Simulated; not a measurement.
# Structures of Zr3Hg: which is lowest?

Plane-wave DFT with scalar-relativistic PAW potentials, cutoff 420 eV, Γ-centred meshes chosen by cell and gap, Gaussian smearing with energies taken to zero width. Every cell was relaxed (cell and atoms) in a run of its own, within the symmetry of its start. Functional: PBE.

Relaxed structures (starts from databases or built by putting these elements on another compound's sites):
A. P6_3/mmc, 8 atoms in the computed cell, a = 4.922 Å, c = 8.918 Å; sites (symmetry × multiplicity) Zr -6m2 × 2 + 3m. × 4, Hg -6m2 × 2; start: built
B. P6_3/mmc, 8 atoms in the computed cell, a = 6.255 Å, c = 5.222 Å; sites (symmetry × multiplicity) Zr mm2 × 6, Hg -6m2 × 2; start: built
C. Fm-3m, 4 atoms in the computed cell, a = 7.044 Å; sites (symmetry × multiplicity) Zr -43m × 8 + m-3m × 4, Hg m-3m × 4; start: built
D. Pm-3n, 8 atoms in the computed cell, a = 5.596 Å; sites (symmetry × multiplicity) Zr -4m.2 × 6, Hg m-3. × 2; start: database

Task: Rank them by energy. Could pressure change the order?

Result:
| structure | group | E − E(lowest) (meV/atom) | V (Å³/atom) | gap on mesh (eV) |
| --- | --- | --- | --- | --- |
| D | Pm-3n | 0.0 | 21.91 | 0.00 |
| B | P6_3/mmc | 104 | 22.11 | 0.00 |
| C | Fm-3m | 197 | 21.84 | 0.00 |
| A | P6_3/mmc | 319 | 23.38 | 0.00 |

D is lowest, 104 meV/atom under B. The two lowest differ in volume by under 3 %, too little for a first-order estimate of what pressure does to that pair (other pairs aren't weighed here); with rigid cells even 3 % in favour of the higher one would need about 25 GPa. Other structures may lie lower than all of these, and vibrations aren't counted.

Spin-orbit coupling is left out, which matters for the bands of heavy elements.

Timing: 4 timed runs behind this (PBE cell relaxation; inputs of 4 to 8 atoms) took 12 s to 2.4 min of wall time each, on one thread of AMD EPYC 9R45 (Zen 5) or Arm Neoverse V2. Launch command: `dft run input.yaml --threads 1 --pin off --max-ram 2560MiB --backend cpu --events-out ev --progress --plain --runs-dir out`. The hosts were shared, so the times are rough. The program was a development build.
